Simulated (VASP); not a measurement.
Input of a VASP 6.6.1 run:

The input INCAR:

```
PREC     = Accurate       # precision mode
ENCUT    = 520            # plane-wave cutoff, eV
EDIFF    = 1E-6           # SCF threshold, eV
ISMEAR   = 0              # smearing method
SIGMA    = 0.1            # smearing width, eV
LREAL    = F              # projectors in reciprocal space
LASPH    = T              # aspherical terms in the spheres
NELM     = 100            # most SCF steps
ALGO     = Normal         # electronic algorithm
ISIF     = 2              # what is computed and relaxed
LWAVE    = F              # write WAVECAR
LCHARG   = T              # write CHGCAR
GGA      = PS             # functional
LELF     = T              # ELF
LVHAR    = T            
NBANDS   = 14             # bands
```

The input KPOINTS:

```
regular mesh
0
Gamma
  12 12 12
```

File POSCAR:

```
LiHg
1.0
    3.2558721100      0.0000000000      0.0000000000
    0.0000000000      3.2558721100      0.0000000000
    0.0000000000      0.0000000000      3.2558721100
Li Hg
1 1
Direct
    0.0000000000      0.0000000000      0.0000000000
    0.5000000000      0.5000000000      0.5000000000
```

Potentials or basis: VASP PAW PBE potentials, release 64 (Li_sv, Hg).

Run with:

```sh
$ cat potpaw_PBE.64/Li_sv/POTCAR potpaw_PBE.64/Hg/POTCAR > POTCAR
$ mpirun -np 1 vasp_std > vasp.out
```

Question: Predict the band gap on the k mesh.

Answer: None (metal or under the smearing width).

 Spin-orbit coupling is left out, which matters for the levels of Hg.

The PBEsol single point behind this (2 atoms in its input) took 18 s (wall time) on one MPI rank of Intel Xeon Platinum 8259CL (Skylake/Cascade Lake). The host was shared, so the time is rough.
